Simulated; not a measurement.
## SnSb2Te4: settings compared

Input:

```yaml
crystal:
  lattice:
    - [4.320993, 0.0, 0.0]
    - [-2.160497, 3.742091, 0.0]
    - [-2.160497, 1.247364, 13.935454]
  atoms:
    - { symbol: Sb, position: [0.432, 0.568, 0.296] }
    - { symbol: Sb, position: [0.568, 0.432, 0.704] }
    - { symbol: Te, position: [0.146, 0.854, 0.438] }
    - { symbol: Te, position: [0.854, 0.146, 0.562] }
    - { symbol: Sn, position: [0.0, 0.0, 0.0] }
    - { symbol: Te, position: [0.284, 0.716, 0.852] }
    - { symbol: Te, position: [0.716, 0.284, 0.148] }
  symmetry: { tolerance: 0.0003 }
kpoints:
  mp_grid: { grid: [5, 5, 5], shift: [0, 0, 0] }
magnetization:
  spin_polarized: false
scf:
  occupations: { method: fermi_dirac, width: 0.036 }
hamiltonian:
  pseudopotentials: { kind: paw }
  xc: pbe
basis:
  ecutwfc: 420
output:
  forces: true
  stress: true
  eigenvalues: true
  write_density: true
  write_potential: true
  elf: true
  volumetric_format: npy
relax:
  max_steps: 40
  cell: {}
```

The command:

```bash
dft run input.yaml --threads 1 --pin off --max-ram 2560MiB --backend cpu --events-out ev --progress --plain --runs-dir out
```

Origin of the cell: a database entry, scaled a little.

Output of this run (shortened):

```
SCF iter   1: F=—  HF=-46913.293427 eV  Δρ=1.64e-3  dr2=1.72e-2  defer=5
SCF iter   2: F=—  HF=-46913.287789 eV  Δρ=1.05e-3  dr2=5.64e-3  defer=41
SCF iter   3: F=—  HF=-46913.287163 eV  Δρ=2.97e-4  dr2=1.00e-3  defer=41
SCF iter   4: F=—  HF=-46913.287041 eV  Δρ=1.45e-4  dr2=4.91e-4  defer=41
SCF iter   5: F=—  HF=-46913.287019 eV  Δρ=9.97e-5  dr2=2.28e-5  defer=41
SCF iter   6: F=—  HF=-46913.286903 eV  Δρ=3.26e-5  dr2=3.60e-6  defer=41
SCF iter   7: F=—  HF=-46913.286902 eV  Δρ=1.18e-5  dr2=1.14e-6  defer=41
SCF iter   8: F=—  HF=-46913.286902 eV  Δρ=4.96e-6  dr2=2.09e-7  defer=41
SCF iter   9: F=-46913.286902 eV  HF=-46913.286902 eV  Δρ=1.75e-6  dr2=2.12e-8
relax step   1: F+E_penalty+E_count = -46913.286902 eV  Δ(F+E_penalty+E_count) = +0.000e0 eV  max|allowed force component| = 2.325e0 eV/Å  Δτ_max = 0.0000 Å  P = +0.130 GPa  Ω = 225.330 Å³  ( […]
relax step   2: F+E_penalty+E_count = -46913.946140 eV  Δ(F+E_penalty+E_count) = -6.592e-1 eV  max|allowed force component| = 8.894e-1 eV/Å  Δτ_max = 0.1981 Å  P = +0.221 GPa  Ω = 225.833 Å³ […]
relax step   3: F+E_penalty+E_count = -46914.193594 eV  Δ(F+E_penalty+E_count) = -2.475e-1 eV  max|allowed force component| = 4.248e-1 eV/Å  Δτ_max = 0.1773 Å  P = +0.357 GPa  Ω = 226.905 Å³ […]
relax step   4: F+E_penalty+E_count = -46914.245151 eV  Δ(F+E_penalty+E_count) = -5.156e-2 eV  max|allowed force component| = 1.117e-1 eV/Å  Δτ_max = 0.0976 Å  P = +0.442 GPa  Ω = 229.192 Å³ […]
relax step   5: F+E_penalty+E_count = -46914.276447 eV  Δ(F+E_penalty+E_count) = -3.130e-2 eV  max|allowed force component| = 1.212e-1 eV/Å  Δτ_max = 0.1136 Å  P = -0.020 GPa  Ω = 234.258 Å³ […]
relax step   6: F+E_penalty+E_count = -46914.282811 eV  Δ(F+E_penalty+E_count) = -6.364e-3 eV  max|allowed force component| = 3.398e-2 eV/Å  Δτ_max = 0.0624 Å  P = -0.171 GPa  Ω = 237.425 Å³ […]
relax step   7: F+E_penalty+E_count = -46914.285192 eV  Δ(F+E_penalty+E_count) = -2.381e-3 eV  max|allowed force component| = 1.763e-2 eV/Å  Δτ_max = 0.0309 Å  P = +0.028 GPa  Ω = 237.373 Å³ […]
relax step   8: F+E_penalty+E_count = -46914.286102 eV  Δ(F+E_penalty+E_count) = -9.096e-4 eV  max|allowed force component| = 6.297e-3 eV/Å  Δτ_max = 0.0395 Å  P = +0.041 GPa  Ω = 238.822 Å³ […]
relax step   9: F+E_penalty+E_count = -46914.286150 eV  Δ(F+E_penalty+E_count) = -4.865e-5 eV  max|allowed force component| = 4.708e-3 eV/Å  Δτ_max = 0.0192 Å  P = +0.012 GPa  Ω = 239.712 Å³ […]
relax step  10: F+E_penalty+E_count = -46914.288425 eV  Δ(F+E_penalty+E_count) = -2.275e-3 eV  max|allowed force component| = 4.507e-3 eV/Å  Δτ_max = 0.0000 Å  P = +0.008 GPa  Ω = 239.712 Å³  stress off target by 1.27e-2 GPa […]
SCF 10 converged in 8 iterations: F = -46914.288425 eV  dr2 = 5.26e-12
basis re-selected at this cell: Δ(F+E_penalty+E_count) = -2.275e-3 eV, ΔP = -0.004 GPa vs the last step (what re-selecting the basis moved, of the pressure what is left beyond the Pulay corre […]
SCF converged after 8 iterations
Free energy (F): -46914.288425 eV
Harris-Foulkes:  -46914.288425 eV  (|F-HF|=7.28e-12)
Internal energy: -46914.288369 eV  (E = F + TS)
E sigma→0 (E₀):  -46914.288397 eV
Entropy (-TS):   -0.000056 eV (-0.008 meV/atom)
Fermi energy:    8.415541 eV
--- Per-component energies (eV) ---
  E_band       = -1577.689195
  E_kinetic    = 1316.260589
  E_local      = -10150.695445  (includes V_loc(G=0)·N_el)
  E_nonlocal   = -551.839291
  E_hartree    = 5682.448994
  E_xc         = -1155.442048
  E_vxc        = -702.836042  (∫ρ·V_xc dr)
  E_paw        = -31930.177429  (= ΣΔE_a)
  E_vpaw       = -2853.476224  (= ΣTr[D̂ρ^β])
  E_aug_tail   = -0.000722  (compensation charges beyond the density's cutoff)
  E_ewald      = -10124.843017
  E_smearing   = -0.000056  (= −TS)
  Σ components = -46914.288425   (vs F -46914.288425, Δ=0.00e0)
--- Forces (eV/Å), atoms counted from 1 ---
  atom   1  Sb    -0.000000     0.000000     0.000503
  atom   2  Sb     0.000000    -0.000000    -0.000503
  atom   3  Te     0.000000    -0.000000    -0.001101
  atom   4  Te    -0.000000     0.000000     0.001101
  atom   5  Sn    -0.000000    -0.000000     0.000000
  atom   6  Te     0.000000    -0.000000    -0.004507
  atom   7  Te    -0.000000     0.000000     0.004507
  max |Σ_I F_I| component: 9.25e-18 eV/Å
--- Stress (GPa, compression-positive) ---
        0.005283       0.000000      -0.000000
        0.000000       0.005283       0.000000
       -0.000000       0.000000       0.012688
  P = ⅓ Tr σ = 0.0078 GPa (0.078 kbar)
--- Relaxed structure (9 steps of the walk, 9 accepted, 1 SCFs on fresh bases) ---
  F+E_penalty+E_count = -46914.288425 eV   max|allowed force component| = 4.507e-3 eV/Å   (the final SCF, on the basis selected at the relaxed cell)
  cell:  # Å, volume = 239.7121 Å³
    - [4.380288, 2.926e-7, 5.238e-8]
    - [-2.190144, 3.793441, -7.156e-8]
    - [-2.190144, 1.264480, 14.426265]
  atoms:
    - { symbol: Sb, position: [0.423453, 0.576547, 0.270358] }
    - { symbol: Sb, position: [0.576547, 0.423453, 0.729642] }
    - { symbol: Te, position: [0.128332, 0.871668, 0.384995] }
    - { symbol: Te, position: [0.871668, 0.128332, 0.615005] }
    - { symbol: Sn, position: [0.0, 0.0, 2.489e-19] }
    - { symbol: Te, position: [0.289421, 0.710579, 0.868263] }
    - { symbol: Te, position: [0.710579, 0.289421, 0.131737] }
```

The same input was run again with these changes:

1. `basis.xc_grid` default → 1
2. `magnetization` { spin_polarized: false } → { spin_polarized: true } (starts: flip); typed moments: none
3. `scf.mixing.algorithm` default → anderson; `scf.mixing.beta` default → 0.9
4. `hamiltonian.pseudopotentials` { kind: paw } → { kind: paw, source: jth }

```json
{"run": "base", "end": "converged", "SCF iterations": "71", "volume (Å³/atom)": "34.24", "max force component (eV/Å)": "0.005", "moment (μB)": "–", "ΔE(σ→0) (meV/atom)": "0"}
{"run": "1", "end": "converged", "SCF iterations": "70", "volume (Å³/atom)": "34.25", "max force component (eV/Å)": "0.004", "moment (μB)": "–", "ΔE(σ→0) (meV/atom)": "0.00"}
{"run": "2", "end": "converged", "SCF iterations": "73", "volume (Å³/atom)": "34.24", "max force component (eV/Å)": "0.004", "moment (μB)": "0.00", "ΔE(σ→0) (meV/atom)": "0.00"}
{"run": "3", "end": "converged", "SCF iterations": "69", "volume (Å³/atom)": "34.24", "max force component (eV/Å)": "0.004", "moment (μB)": "–", "ΔE(σ→0) (meV/atom)": "0.00"}
{"run": "4", "end": "converged", "SCF iterations": "72", "volume (Å³/atom)": "34.25", "max force component (eV/Å)": "0.003", "moment (μB)": "–", "ΔE(σ→0) (meV/atom)": "–"}
```

Energies are compared only where functional, datasets, charge and starting cell are the same.

Caveats of the base run: no spin-orbit coupling, though heavy elements are present; the database entry stands far from equilibrium and may be faulty; the relaxation held the start's symmetry, so the end may be a saddle point.

Run 2: spin is on but no moment was typed.
Run 4: the cutoff lies below the datasets' advice.

Time of the base run: 2.7 min on 1 thread of Arm Neoverse V2, on a shared host, peak memory 0.61 GiB, from the program's own first density.
